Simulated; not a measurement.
Runs of the program on Ge. The structure is hexagonal, space group P6_3/mmc (No. 194). The conventional cell has a = 3.998 Å, b = 3.998 Å, c = 6.599 Å, α = 90.00°, β = 90.00°, γ = 120.00°. Around Ge (site symmetry 3m) lie 4 Ge at 2.45 to 2.47 Å. This isn't the form of Ge at room conditions, which is diamond.

| task | level | cell | k mesh | cutoff (eV) | smearing | basis error allowed | gap on the mesh (eV) | pressure (GPa) | largest force (eV/Å) |
| --- | --- | --- | --- | --- | --- | --- | --- | --- | --- |
| relaxation of cell and atoms | PBEsol | relaxed to 10 GPa | 8 × 8 × 4 | - | fermi-dirac 0.05 eV | 0.002 eV/atom | - | 10.0 | - |
| relaxation of cell and atoms | PBEsol | relaxed to 20 GPa | 8 × 8 × 4 | - | fermi-dirac 0.05 eV | 0.002 eV/atom | - | 20.0 | - |
| band structure | PBEsol | as given | 8 × 8 × 4 | 291 | fermi-dirac 0.05 eV | 0.002 eV/atom | - | 0.0 | - |
| band structure | LDA | as given | 8 × 8 × 4 | 291 | fermi-dirac 0.05 eV | 0.002 eV/atom | - | -1.9 | - |
| band structure | r2SCAN | as given | 8 × 8 × 4 | 291 | fermi-dirac 0.05 eV | 0.002 eV/atom | 0.09 | 0.0 | (a) |
| single point | PBE | atoms moved at random, drawn with an rms of 0.1 Å | 6 × 6 × 3 | 309 | fermi-dirac 0.06 eV | 0.004 eV/atom | (b) | 4.3 | 2.11 |
| relaxation of cell and atoms | PBEsol | relaxed to 5 GPa | 8 × 8 × 4 | - | fermi-dirac 0.05 eV | 0.002 eV/atom | - | 5.0 | - |
| relaxation of cell and atoms | PBEsol | relaxed | 8 × 8 × 4 | - | fermi-dirac 0.05 eV | 0.002 eV/atom | - | 0.0 | - |
| relaxation of cell and atoms | PBEsol | relaxed to 30 GPa | 8 × 8 × 4 | - | fermi-dirac 0.05 eV | 0.002 eV/atom | - | 30.0 | - |

Alike in all rows: potentials or basis all-electron LAPW, scalar-relativistic; no spin polarisation.

Q: Fill in the values left out.

A: (a) 0.01; (b) none.

Caveats: the k mesh is thin for a metal, which can move the energy by tens of meV per atom (some runs); forces of over 1 eV/Å show positions far from the minimum, so gaps and moduli don't describe the material at rest (some runs).

A k mesh can miss the band edges, and the runs leave out spin-orbit coupling on Ge.

Wall-clock times with 4 atoms in the input: LDA band structure, 24 s; PBEsol band structure, 25 s; r2SCAN band structure, 26 s; PBE single point, 29 s; PBEsol cell relaxation (5 runs), 37 to 82 s each. They ran on 2 threads of Arm Neoverse V2 or Intel Xeon 6975P-C (Granite Rapids). Launch command of the longest: `dft run input.yaml --threads 2 --pin off --max-ram 8192MiB --backend cpu --events-out ev --progress --plain --runs-dir out`. This isn't a like-for-like benchmark. The hosts were shared, so the times are rough. The program was a development build.
